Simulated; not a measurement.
Runs of the program on FePt3 (Isoferroplatinum). It takes space group Pm-3m (No. 221, cubic). The conventional cell has a = 3.864 Å, b = 3.864 Å, c = 3.864 Å, α = 90.00°, β = 90.00°, γ = 90.00°. Around Pt (site symmetry 4/mmm) lie 8 Pt at 2.73 Å and 4 Fe at 2.73 Å. Fe (site symmetry m-3m) is surrounded by 12 Pt at 2.73 Å.

| task | level | cell | k mesh | smearing | points for each segment of the path | mesh quality | gap on the mesh (eV) | pressure (GPa) | moment (μB) |
| --- | --- | --- | --- | --- | --- | --- | --- | --- | --- |
| single point | PBE | as given | 7 × 7 × 7 | gaussian 0.023 eV | - | not flagged | none | 9.7 | 4.50 |
| band structure | HSE06 | as given | 4 × 4 × 4 | fermi-dirac 0.05 eV | 4 | coarse | none | (b) | (a) |
| relaxation of cell and atoms | PBE+D3(BJ) | relaxed | 7 × 7 × 7 | fermi-dirac 0.05 eV | - | not flagged | - | 0.0 | 4.33 |
| single point | PBE | as given | 7 × 7 × 7 | gaussian 0.019 eV | - | not flagged | none | 9.7 | 4.50 |
| single point | PBE | as given | 7 × 7 × 7 | gaussian 0.024 eV | - | not flagged | none | 9.7 | 4.49 |
| single point | PBE | as given | 7 × 7 × 7 | gaussian 0.017 eV | - | not flagged | none | 9.7 | 4.50 |
| single point | PBE | as given | 7 × 7 × 7 | gaussian 0.022 eV | - | not flagged | none | 9.7 | 4.50 |
| single point | PBE | as given | 7 × 7 × 7 | gaussian 0.015 eV | - | not flagged | none | 9.7 | 4.49 |
| single point | PBE | as given | 7 × 7 × 7 | gaussian 0.016 eV | - | not flagged | none | 9.7 | 4.49 |
| band structure | HSE03 | as given | 4 × 4 × 4 | fermi-dirac 0.05 eV | 4 | coarse | none | 4.6 | 4.91 |
| single point | PBE | as given | 7 × 7 × 7 | gaussian 0.021 eV | - | not flagged | none | 9.7 | 4.50 |
| single point | PBE | as given | 7 × 7 × 7 | gaussian 0.025 eV | - | not flagged | none | 9.7 | 4.49 |

Alike in all rows: potentials or basis built-in PAW; spin collinear, ferromagnetic start; cutoff (eV) 420.

Problem. Fill in the values left out.

Solution. (a) 4.93; (b) 4.0.

Caveats: some runs use coarse meshes; the magnetic or orbital state may not be the lowest (some runs); spin-orbit coupling is left out, which moves the levels of the heavy elements (some runs); the PAW data sets come from PBE, with cores solved anew for the run's functional, which leaves a small shift of forces and pressure (some runs); the thresholds are loose for stress (some runs); the plane-wave basis is chosen anew once the cell has moved, so the energies of steps on either side of that aren't comparable (some runs).

A k mesh can miss the band edges, and the runs leave out spin-orbit coupling on Pt.

A gap of «none» marks a metal or a gap under the smearing width.

Wall times with 4 atoms in the input: PBE single point (9 runs), 3.7 to 4.9 s each; PBE+D3(BJ) cell relaxation, 12 s; HSE06 band structure, 2.5 min; HSE03 band structure, 4.2 min. They ran on 2 threads of various AMD EPYC and Intel Xeon processors. Launch command: `dft run input.yaml --threads 2 --pin off --max-ram 5632MiB --backend cpu --events-out ev --progress --plain --runs-dir out`. Each time covers all that its run computed. The hosts were shared, and the program was a development build.
